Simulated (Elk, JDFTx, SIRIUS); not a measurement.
**One calculation of GaSb, 3 ways**

```
Sb Ga
1.0
     0.00000    3.05900    3.05900
     3.05900    0.00000    3.05900
     3.05900    3.05900    0.00000
Sb Ga
1 1
Cartesian
  4.5885 4.5885 4.5885
  0.0000 0.0000 0.0000
```

Alike in all runs: task equation of state; functional LDA; k mesh 8 × 8 × 8; occupations fermi-dirac, width 0.05 eV; no spin polarisation; no spin-orbit coupling. LDA stands for any of its common fits.

```csv
program and potentials,plane-wave cutoff (eV),notes,equilibrium volume (Å³/atom),bulk modulus (GPa)
"SIRIUS, all-electron FP-LAPW, apw+lo standard",-,-,27.65,52.8
"JDFTx, PseudoDojo-SR-LDA-0.4.1-standard with smoothed tails",1143,-,27.65,54.7
"Elk, all-electron APW+lo, large basis",-,-,27.68,54.2
```

The equilibrium volume spans 27.65 (JDFTx, PseudoDojo-SR-LDA-0.4.1-standard with smoothed tails) to 27.68 Å³/atom (Elk, all-electron APW+lo, large basis), with all-electron results at 27.65 to 27.68. The bulk modulus spans 52.8 (SIRIUS, all-electron FP-LAPW, apw+lo standard) to 54.7 GPa (JDFTx, PseudoDojo-SR-LDA-0.4.1-standard with smoothed tails), with all-electron results at 52.8 to 54.2.

The functional is the same throughout but for its coding, so the spread measures potentials, basis and numerics; runs on potential files found faulty are left out.

The three calculations agree closely on the equilibrium volume of GaSb, and the pseudopotential result coincides with one of the all-electron values. This suggests that the pseudopotentials capture the Ga and Sb core-valence interaction well enough for the equilibrium bond length. The bulk modulus is less settled. SIRIUS and JDFTx share a volume of 27.65 Å³/atom yet give 52.8 and 54.7 GPa, so the difference lies in the curvature of the energy curve, not in a shift of its minimum. Curvature is more sensitive to small energy errors and to the fit. Since JDFTx lies closer to Elk than SIRIUS does, the spread can't be assigned to the pseudopotential approximation.

The low stiffness itself is physical: the open tetrahedral network is held together by long sp³ bonds, and the diffuse Sb 5p orbitals overlap less effectively than the valence p orbitals of lighter pnictogens. Agreement among the codes doesn't establish accuracy against experiment, as all three volumes share the LDA's usual overbinding and fall somewhat below the measured one.

Wall times with 2 atoms in the input, where recorded: LDA equation of state in Elk, 11 min on 4 threads of Arm Neoverse V1. The times give a sense of scale. The hosts were shared with other jobs, which can slow a run.
